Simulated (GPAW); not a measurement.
The system is TaS2.

```
CELL_PARAMETERS angstrom
3.33852 0.00000 0.00000
-1.66926 2.89124 0.00000
0.00000 0.00000 12.55107
ATOMIC_POSITIONS crystal
Ta 0.00000 0.00000 0.75000
Ta 0.00000 0.00000 0.25000
S 0.33333 0.66667 0.37347
S 0.66667 0.33333 0.87347
S 0.66667 0.33333 0.62653
S 0.33333 0.66667 0.12653
```

The cell is a database's computed one.

| Property | Result |
| --- | --- |
| Program | GPAW 26.7.0 |
| Task | relaxation of cell and atoms |
| Functional | PBEsol |
| Potentials or basis | PAW data sets generated in the run's folder for this functional |
| Cutoff | 600 eV |
| Basis | pw |
| k mesh | 6 × 6 × 2 |
| Occupations | fermi-dirac, width 0.05 eV |
| Spin | no spin polarisation |

At the start: pressure -2.5 GPa; volume 20.19 Å³/atom.

Problem. How do energy, volume and symmetry change on relaxing?

Solution. Over 11 steps the energy falls by 9.7 meV/atom and the volume is 18.83 Å³/atom (-6.7 %); space group P6_3/mmc (No. 194, to 0.05 Å).

Step by step:
```csv
step,energy change (eV),largest force (eV/Å),pressure (GPa),volume (Å³)
1,0.0000,0.0301,-2.51,121.15
2,-0.0057,0.0460,-2.27,120.88
3,-0.0400,0.1707,0.40,117.72
4,-0.0418,0.1245,0.25,117.65
5,-0.0441,0.0103,-0.18,117.53
6,-0.0443,0.0059,-0.20,117.51
7,-0.0484,0.0856,-0.55,116.47
8,-0.0530,0.1422,-0.71,114.87
9,-0.0569,0.1305,-0.53,113.03
10,-0.0580,0.0601,-0.24,112.85
11,-0.0580,0.0011,0.00,113.01
```

Final structure:
```xyz
6
Lattice="3.2902 0.0000 0.0000 -1.6451 2.8494 0.0000 0.0000 0.0000 12.0543" Properties=species:S:1:pos:R:3 pbc="T T T"
Ta    0.0000    0.0000    9.0407
Ta    0.0000    0.0000    3.0136
S     0.0000    1.8996    4.5788
S     1.6451    0.9498   10.6060
S     1.6451    0.9498    7.4755
S     0.0000    1.8996    1.4483
```

Caveat: the k mesh is coarse (spacing up to 0.36 Å⁻¹), so the values aren't converged; the real-space grid changes only in steps as the cell moves; this functional lacks dispersion, which binds the layers, so the pressure and a relaxed spacing across them are unreliable.

Time and hardware: the PBEsol cell relaxation behind this (6 atoms in its input) took 8 min of wall time on one thread of Arm Neoverse V2. The host was shared, so the time is rough.
